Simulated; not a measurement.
Structure from Materials Project entry mp-7162 (possibly hypothetical), not relaxed further. The listed cell was then made from it by scaling, straining or moving an atom.

An input for Sn: DFT, r2SCAN, all-electron LAPW, scalar-relativistic.

```yaml
crystal:
  lattice:
    - [-1.8804419306, 1.8804419306, 1.8946518192]
    - [1.8804419306, -1.8804419306, 1.8946518192]
    - [1.9088617078, 1.9088617078, -1.8946518192]
  atoms:
    - { symbol: Sn, position: [0.0, 0.0, 0.0] }
kpoints:
  mp_grid: { grid: [14, 14, 14] }
scf:
  occupations: { method: fermi_dirac, width: 0.08 }
hamiltonian:
  xc: r2scan
  pseudopotentials: { kind: all_electron, lapw: { basis_error: 0.0005 } }
output:
  forces: true
  stress: true
  eigenvalues: true
```

Set-up and iterations as logged by the program (the results part is left out, to be predicted):

```
LAPW: plane waves up to 7.021 Å⁻¹, error target 5.0e-4 eV per atom; small_component_spin mean_spin; Sn in spheres of 1.633 Å, 22 of its electrons in bands, Dirac shells []
Engine: dft
Pseudopotentials: kind: all_electron
Pseudopotential: Sn, LAPW, valence charge 22, Koelling and Harmon's equation, gaussian nucleus
Functional definition: r2SCAN
  parameter k0 = 0.174
  parameter k1 = 0.065
  parameter a1 = 4.9479
  exchange = r2scan_x(k0 = k0, k1 = k1, a1 = a1)
  correlation = r2scan_c
Crystal: 1 atoms, lattice volume = 27.203 Å³
Basis set: ecut = 187.78477440488524 eV, 151 PW (Γ), exchange–correlation at level 3
Bands: 15, of which v1, the nominal top of the filled ones, is band 11 counted from 1 (10 counted from 0)
Symmetry: 8 space group operations
Space group: Fmmm (ITA 69), of the structure as read, at distance tolerance 3.0e-5 Å
k-points: 428 of 2744
Non-local potential: Sn, projectors of the file, none
Initial density: superposition of atomic densities (chi_scale 0.1, normalization cell)
Initial wavefunctions: plane waves of lowest kinetic energy (no species holds an atomic orbital)
Functional: x = r2scan, c = r2scan; τ floored in thin density (d = 2e-4 eV/Å³)
iter 1 solved again at ethr=1.80e-5 eV; its pass at ethr=1.00e-1 eV (dr2=3.96e-3 eV) is discarded
SCF iter   1: F=—  HF=-168112.584183 eV  |F-HF|=—  |Δ(HF+E_count)|=         —  Δρ=4.90e-3  dr2=3.99e-3  dr2_τ=2.51e-3  ethr=1.80e-5  ⟨swp⟩=3.9  Hψ=47489  notcnv=0
SCF iter   2: F=—  HF=-168112.587383 eV  |F-HF|=—  |Δ(HF+E_count)|=   3.20e-3  Δρ=3.11e-3  dr2=1.76e-3  dr2_τ=1.42e-2  ethr=1.80e-5  ⟨swp⟩=3.0  Hψ=19414  notcnv=0
SCF iter   3: F=—  HF=-168112.592766 eV  |F-HF|=—  |Δ(HF+E_count)|=   5.38e-3  Δρ=1.84e-3  dr2=6.91e-4  dr2_τ=1.54e-4  ethr=7.98e-6  ⟨swp⟩=3.0  Hψ=19809  notcnv=0
SCF iter   4: F=—  HF=-168112.594151 eV  |F-HF|=—  |Δ(HF+E_count)|=         —  Δρ=8.03e-4  dr2=1.51e-4  dr2_τ=6.39e-8  ethr=3.14e-6  ⟨swp⟩=3.0  Hψ=19703  notcnv=0
the basis was enlarged: its passes take 269.8 KiB over the memory plan, 1 of 1 planned eigensolver slots
iter 5 solved again at ethr=3.50e-8 eV; its pass at ethr=6.87e-7 eV (dr2=7.70e-6 eV) is discarded
SCF iter   5: F=—  HF=-168112.594381 eV  |F-HF|=—  |Δ(HF+E_count)|=   2.30e-4  Δρ=1.65e-4  dr2=7.70e-6  dr2_τ=1.66e-5  ethr=3.50e-8  ⟨swp⟩=2.0  Hψ=32579  notcnv=0
SCF iter   6: F=—  HF=-168112.594391 eV  |F-HF|=—  |Δ(HF+E_count)|=   9.68e-6  Δρ=3.11e-5  dr2=2.59e-7  dr2_τ=1.36e-7  ethr=3.50e-8  ⟨swp⟩=3.0  Hψ=19448  notcnv=0
SCF iter   7: F=-168112.594391 eV  HF=-168112.594391 eV  |F-HF|=1.97e-8  |Δ(HF+E_count)|=   1.23e-7  Δρ=9.82e-6  dr2=3.30e-8  dr2_τ=2.86e-9  ethr=1.18e-9  ⟨swp⟩=3.0  Hψ=19447  notcnv=0
```

(1) What pressure will this run report?

Answers

(1) -0.50 GPa (positive in compression).

Cost: the run behind this took 33 s of wall time on one thread (processor not recorded). The program was a development build.
